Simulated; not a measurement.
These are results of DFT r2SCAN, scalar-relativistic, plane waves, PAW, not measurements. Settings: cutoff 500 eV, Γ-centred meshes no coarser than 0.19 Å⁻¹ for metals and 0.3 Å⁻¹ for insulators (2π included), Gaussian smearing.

These are static lattice energies at zero pressure. The comparison covers the computed candidates alone. The k mesh leaves about 4 meV/atom of noise in metals. Spin–orbit coupling is left out. No run is spin-polarised.

4 distinct structures were compared, and only named types are asked about.

(1) Which is lower for BW, the CrB (W on Cr sites) or the rock salt structure, and by how much?

(2) Which is lower for BW, the rock salt or the zinc blende structure, and by how much?

(3) Which is lower for BW, the zinc blende or the CrB (W on Cr sites) structure, and by how much?

## Answers

(1) The CrB (W on Cr sites) structure, by 234 meV/atom. It takes 10.3 Å³/atom against 11.0.

(2) The rock salt structure, by 1050 meV/atom. It takes 11.0 Å³/atom against 14.1.

(3) The CrB (W on Cr sites) structure, by 1284 meV/atom. It takes 10.3 Å³/atom against 14.1.

Timing: 7 of the runs behind this (r2SCAN cell relaxation) took 15 s to 4.7 min of wall time each (median 70 s), on 1 to 4 threads of various Arm Neoverse and Intel Xeon processors (where recorded). Some hosts were shared with other jobs. The program was a development build.
